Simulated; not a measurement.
# Ti: LDA, GGA and meta-GGA on one cell

Aim: hold the geometry of Ti and change the functional (LDA, PBEsol, r²SCAN), with LAPW and PAW, to see how pressure and electronic structure move. Some runs scale the volume too.

Method: DFT, scalar-relativistic, functionals as named in each step.

## 1. Starting point

Symmetry: Im-3m, No. 229, cubic system. The conventional cell has a = 3.282 Å, b = 3.282 Å, c = 3.282 Å, α = 90.00°, β = 90.00°, γ = 90.00°. Around Ti (site symmetry m-3m) lie 8 Ti at 2.84 Å.

As a file:

```
CELL_PARAMETERS angstrom
-1.64100 1.64100 1.64100
1.64100 -1.64100 1.64100
1.64100 1.64100 -1.64100
ATOMIC_POSITIONS crystal
Ti 0.00000 0.00000 0.00000
```

## 2. LDA, LAPW

The input, input.yaml:

```yaml
crystal:
  lattice:
    - [-1.641, 1.641, 1.641]
    - [1.641, -1.641, 1.641]
    - [1.641, 1.641, -1.641]
  atoms:
    - { symbol: Ti, position: [0.0, 0.0, 0.0] }
kpoints:
  mp_grid: { grid: [17, 17, 17] }
  band_path:
    path:
      - [0.0, 0.0, 0.0]
      - [0.5, -0.5, 0.5]
      - [0.0, 0.0, 0.5]
      - [0.0, 0.0, 0.0]
      - [0.25, 0.25, 0.25]
      - [0.5, -0.5, 0.5]
      - [0.25, 0.25, 0.25]
      - [0.0, 0.0, 0.5]
    npoints: 5
scf:
  occupations: { method: fermi_dirac, width: 0.08 }
hamiltonian:
  xc: lda
  pseudopotentials: { kind: all_electron, lapw: { basis_error: 0.001 } }
output:
  forces: true
  stress: true
  eigenvalues: true
```

The program printed, shortened:

```text
LAPW: plane waves up to 7.722 Å⁻¹, error target 1.0e-3 eV per atom; small_component_spin mean_spin; Ti in spheres of 1.421 Å, 12 of its electrons in bands, Dirac shells []
[...]
Pseudopotentials: kind: all_electron
Pseudopotential: Ti, LAPW, valence charge 12, Koelling and Harmon's equation, gaussian nucleus
Functional definition: SPW92
[...]
Crystal: 1 atoms, lattice volume = 17.676 Å³
Basis set: ecut = 227.17987766990862 eV, 141 PW (Γ), exchange–correlation at level 2
Bands: 10, of which v1, the nominal top of the filled ones, is band 6 counted from 1 (5 counted from 0)
Symmetry: 48 space group operations
Space group: Im-3m (ITA 229), of the structure as read, at distance tolerance 2.6e-5 Å
k-points: 165 of 4913
[...]
SCF iter   1: F=—  HF=-23184.080861 eV  |F-HF|=—  |Δ(HF+E_count)|=         —  Δρ=2.11e-2  dr2=5.97e-2  ethr=4.93e-4  ⟨swp⟩=2.8  Hψ=12251  notcnv=0
[...]
SCF iter   6: F=-23183.932662 eV  HF=-23183.932662 eV  |F-HF|=5.83e-9  |Δ(HF+E_count)|=   2.86e-7  Δρ=2.14e-6  dr2=5.12e-10  ethr=3.90e-10  ⟨swp⟩=2.9  Hψ=5145  notcnv=0
[...]
NSCF: frozen V_eff on 36 k-points
SCF converged after 6 iterations
Free energy (F): -23183.932662 eV
[...]
E sigma→0 (E₀):  -23183.907581 eV
Entropy (-TS):   -0.050163 eV (-50.163 meV/atom)
Fermi energy:    12.952547 eV
[...]
--- Forces (eV/Å), atoms counted from 1 ---
  atom   1  Ti    -0.00000000     0.00000000    -0.00000000
[...]
--- Stress (GPa, compression-positive) ---
      -10.635801      -0.000000       0.000000
       -0.000000     -10.635801      -0.000000
        0.000000      -0.000000     -10.635801
  P = ⅓ Tr σ = -10.6358 GPa (-106.358 kbar)
--- Band table (eV; the first three rows and the last of 165) ---
  k-point 0: bands = ["-42.9827", "-19.1672", "-19.1672", "-19.1672", "7.1224", "13.8927", "13.8927", "13.8927", "15.6344", "15.6344"]
[...]
```

Wall time 8.2 s (1 thread, shared host).

Result: pressure -10.64 GPa; no gap.

## 3. LDA, PAW

Changes to input.yaml since step 2:

```diff
@@ -24,3 +24,3 @@
   xc: lda
-  pseudopotentials: { kind: all_electron, lapw: { basis_error: 0.001 } }
+  pseudopotentials: { kind: paw }
 output:
@@ -29 +29,2 @@
   eigenvalues: true
+  efg: { contact_densities: true }
```

The program printed, shortened:

```text
[...]
Pseudopotentials: kind: paw
Pseudopotential: Ti, paw, valence charge 12, recommended cutoff 420 eV (normal)
[... 1 set-up line as earlier in the session ...]
[...]
Crystal: 1 atoms, lattice volume = 17.676 Å³
Basis set: ecut = 420 eV, 369 PW (Γ)
Bands: 10, of which v1, the nominal top of the filled ones, is band 6 counted from 1 (5 counted from 0)
[... 2 set-up lines as earlier in the session ...]
k-points: 165 of 4913
[...]
SCF iter   1: F=—  HF=-2450.169942 eV  |F-HF|=—  |Δ(HF+E_count)|=         —  Δρ=5.52e-3  dr2=3.27e-3  ethr=1.77e-3  ⟨swp⟩=4.6  Hψ=8926  notcnv=0
[...]
SCF iter   6: F=-2450.169344 eV  HF=-2450.169344 eV  |F-HF|=2.73e-12  |Δ(HF+E_count)|=   1.26e-8  Δρ=4.78e-7  dr2=8.97e-12  ethr=3.39e-10  ⟨swp⟩=2.0  Hψ=5226  notcnv=0
[...]
NSCF: frozen V_eff on 36 k-points
SCF converged after 6 iterations
Free energy (F): -2450.169344 eV
[...]
E sigma→0 (E₀):  -2450.144244 eV
Entropy (-TS):   -0.050200 eV (-50.200 meV/atom)
Fermi energy:    12.542710 eV
[...]
--- Forces (eV/Å), atoms counted from 1 ---
  atom   1  Ti    -0.00000000    -0.00000000     0.00000000
[...]
--- Stress (GPa, compression-positive) ---
      -10.640325      -0.000000       0.000000
        0.000000     -10.640325      -0.000000
       -0.000000      -0.000000     -10.640325
  P = ⅓ Tr σ = -10.6403 GPa (-106.403 kbar)
--- PAW observables at the nuclei: V_zz in 10²¹ V/m², potentials from the cell's mean, atoms counted from 1 ---
  atom   1  Ti V_zz =    -0.000000   η = 0.0000   by run symmetry: forbidden
            electrostatic potential = -2530.731566 V   contact ρ = 56425.029383 e/Å³
--- Band table (eV; the first three rows and the last of 165) ---
  k-point 0: bands = ["-43.4037", "-19.5850", "-19.5850", "-19.5850", "6.7122", "13.4821", "13.4821", "13.4821", "15.2227", "15.2227"]
[...]
```

It took 3.1 s on 1 thread, shared host.

This run gives: pressure -10.64 GPa; no gap.

## 4. LDA, LAPW, volume × 0.96

The input, input.yaml:

```yaml
crystal:
  lattice:
    - [-1.6188216056, 1.6188216056, 1.6188216056]
    - [1.6188216056, -1.6188216056, 1.6188216056]
    - [1.6188216056, 1.6188216056, -1.6188216056]
  atoms:
    - { symbol: Ti, position: [0.0, 0.0, 0.0] }
kpoints:
  mp_grid: { grid: [17, 17, 17] }
scf:
  occupations: { method: fermi_dirac, width: 0.08 }
hamiltonian:
  xc: lda
  pseudopotentials: { kind: all_electron, lapw: { basis_error: 0.001 } }
output:
  forces: true
  stress: true
  eigenvalues: true
```

The program printed, shortened:

```text
LAPW: plane waves up to 7.831 Å⁻¹, error target 1.0e-3 eV per atom; small_component_spin mean_spin; Ti in spheres of 1.402 Å, 12 of its electrons in bands, Dirac shells []
[...]
[... 3 set-up lines as earlier in the session ...]
[...]
Crystal: 1 atoms, lattice volume = 16.969 Å³
Basis set: ecut = 233.6203516531573 eV, 141 PW (Γ), exchange–correlation at level 2
Bands: 10, of which v1, the nominal top of the filled ones, is band 6 counted from 1 (5 counted from 0)
[... 2 set-up lines as earlier in the session ...]
k-points: 165 of 4913
[...]
SCF iter   1: F=—  HF=-23184.113784 eV  |F-HF|=—  |Δ(HF+E_count)|=         —  Δρ=2.12e-2  dr2=5.64e-2  ethr=4.66e-4  ⟨swp⟩=2.8  Hψ=12259  notcnv=0
[...]
SCF iter   6: F=-23183.971911 eV  HF=-23183.971911 eV  |F-HF|=5.25e-9  |Δ(HF+E_count)|=   2.60e-7  Δρ=2.28e-6  dr2=5.67e-10  ethr=4.78e-10  ⟨swp⟩=2.6  Hψ=5021  notcnv=0
[...]
SCF converged after 6 iterations
Free energy (F): -23183.971911 eV
[...]
E sigma→0 (E₀):  -23183.948220 eV
Entropy (-TS):   -0.047381 eV (-47.381 meV/atom)
Fermi energy:    13.601562 eV
[...]
--- Forces (eV/Å), atoms counted from 1 ---
  atom   1  Ti     0.00000000    -0.00000000    -0.00000000
[...]
--- Stress (GPa, compression-positive) ---
       -7.035020      -0.000000       0.000000
       -0.000000      -7.035020       0.000000
        0.000000       0.000000      -7.035020
  P = ⅓ Tr σ = -7.0350 GPa (-70.350 kbar)
--- Band table (eV; the first three rows and the last of 165) ---
  k-point 0: bands = ["-42.2539", "-18.3903", "-18.3903", "-18.3903", "7.6939", "14.5786", "14.5786", "14.5786", "16.4108", "16.4108"]
[...]
```

Wall time 7 s (1 thread, shared host).

This run gives: pressure -7.04 GPa; no gap.

## 5. LDA, PAW, volume × 0.96

Changes to input.yaml since step 4:

```diff
@@ -13,3 +13,3 @@
   xc: lda
-  pseudopotentials: { kind: all_electron, lapw: { basis_error: 0.001 } }
+  pseudopotentials: { kind: paw }
 output:
@@ -18 +18,2 @@
   eigenvalues: true
+  efg: { contact_densities: true }
```

The program printed, shortened:

```text
[...]
[... 3 set-up lines as earlier in the session ...]
[...]
Crystal: 1 atoms, lattice volume = 16.969 Å³
Basis set: ecut = 420 eV, 321 PW (Γ)
Bands: 10, of which v1, the nominal top of the filled ones, is band 6 counted from 1 (5 counted from 0)
[... 2 set-up lines as earlier in the session ...]
k-points: 165 of 4913
[...]
SCF iter   1: F=—  HF=-2450.209102 eV  |F-HF|=—  |Δ(HF+E_count)|=         —  Δρ=5.61e-3  dr2=2.92e-3  ethr=1.77e-3  ⟨swp⟩=4.5  Hψ=8850  notcnv=0
[...]
SCF iter   6: F=-2450.208614 eV  HF=-2450.208614 eV  |F-HF|=3.18e-12  |Δ(HF+E_count)|=   2.23e-8  Δρ=3.03e-7  dr2=8.89e-12  ethr=5.95e-10  ⟨swp⟩=2.0  Hψ=5318  notcnv=0
[...]
SCF converged after 6 iterations
Free energy (F): -2450.208614 eV
[...]
E sigma→0 (E₀):  -2450.184906 eV
Entropy (-TS):   -0.047416 eV (-47.416 meV/atom)
Fermi energy:    13.173780 eV
[...]
--- Forces (eV/Å), atoms counted from 1 ---
  atom   1  Ti    -0.00000000    -0.00000000    -0.00000000
[...]
--- Stress (GPa, compression-positive) ---
       -7.040957       0.000000       0.000000
        0.000000      -7.040957      -0.000000
        0.000000      -0.000000      -7.040957
  P = ⅓ Tr σ = -7.0410 GPa (-70.410 kbar)
--- PAW observables at the nuclei: V_zz in 10²¹ V/m², potentials from the cell's mean, atoms counted from 1 ---
  atom   1  Ti V_zz =    +0.000000   η = 0.0000   by run symmetry: forbidden
            electrostatic potential = -2531.518695 V   contact ρ = 56425.609877 e/Å³
--- Band table (eV; the first three rows and the last of 165) ---
  k-point 0: bands = ["-42.6928", "-18.8260", "-18.8260", "-18.8260", "7.2657", "14.1501", "14.1501", "14.1501", "15.9811", "15.9811"]
[...]
```

Run time: 2.4 s. Hardware: 1 thread, shared host.

Result: pressure -7.04 GPa; no gap.

## 6. PBEsol, LAPW

The input, input.yaml:

```yaml
crystal:
  lattice:
    - [-1.641, 1.641, 1.641]
    - [1.641, -1.641, 1.641]
    - [1.641, 1.641, -1.641]
  atoms:
    - { symbol: Ti, position: [0.0, 0.0, 0.0] }
kpoints:
  mp_grid: { grid: [17, 17, 17] }
  band_path:
    path:
      - [0.0, 0.0, 0.0]
      - [0.5, -0.5, 0.5]
      - [0.0, 0.0, 0.5]
      - [0.0, 0.0, 0.0]
      - [0.25, 0.25, 0.25]
      - [0.5, -0.5, 0.5]
      - [0.25, 0.25, 0.25]
      - [0.0, 0.0, 0.5]
    npoints: 5
scf:
  occupations: { method: fermi_dirac, width: 0.08 }
hamiltonian:
  xc: pbesol
  pseudopotentials: { kind: all_electron, lapw: { basis_error: 0.001 } }
output:
  forces: true
  stress: true
  eigenvalues: true
```

The program printed, shortened:

```text
LAPW: plane waves up to 7.720 Å⁻¹, error target 1.0e-3 eV per atom; small_component_spin mean_spin; Ti in spheres of 1.421 Å, 12 of its electrons in bands, Dirac shells []
[...]
[... 2 set-up lines as earlier in the session ...]
Functional definition: PBEsol
[...]
Crystal: 1 atoms, lattice volume = 17.676 Å³
Basis set: ecut = 227.09257632286267 eV, 141 PW (Γ), exchange–correlation at level 2
Bands: 10, of which v1, the nominal top of the filled ones, is band 6 counted from 1 (5 counted from 0)
[... 2 set-up lines as earlier in the session ...]
k-points: 165 of 4913
[...]
SCF iter   1: F=—  HF=-23207.647584 eV  |F-HF|=—  |Δ(HF+E_count)|=         —  Δρ=2.35e-2  dr2=7.48e-2  ethr=6.19e-4  ⟨swp⟩=2.8  Hψ=12165  notcnv=0
[...]
SCF iter   6: F=-23207.467660 eV  HF=-23207.467660 eV  |F-HF|=8.16e-9  |Δ(HF+E_count)|=   3.94e-7  Δρ=2.25e-6  dr2=4.83e-10  ethr=4.01e-10  ⟨swp⟩=2.8  Hψ=5162  notcnv=0
[...]
NSCF: frozen V_eff on 36 k-points
SCF converged after 6 iterations
Free energy (F): -23207.467660 eV
[...]
E sigma→0 (E₀):  -23207.442526 eV
Entropy (-TS):   -0.050267 eV (-50.267 meV/atom)
Fermi energy:    13.133907 eV
[...]
--- Forces (eV/Å), atoms counted from 1 ---
  atom   1  Ti     0.00000000    -0.00000000     0.00000000
[...]
--- Stress (GPa, compression-positive) ---
       -6.510779       0.000000      -0.000000
        0.000000      -6.510779       0.000000
       -0.000000       0.000000      -6.510779
  P = ⅓ Tr σ = -6.5108 GPa (-65.108 kbar)
--- Band table (eV; the first three rows and the last of 165) ---
  k-point 0: bands = ["-43.1562", "-19.1421", "-19.1421", "-19.1421", "7.2352", "14.1080", "14.1080", "14.1080", "15.8475", "15.8475"]
[...]
```

Run time: 7.6 s. Hardware: 1 thread, shared host.

In short: pressure -6.51 GPa; no gap.

(Part 1 of 2 ends here.)
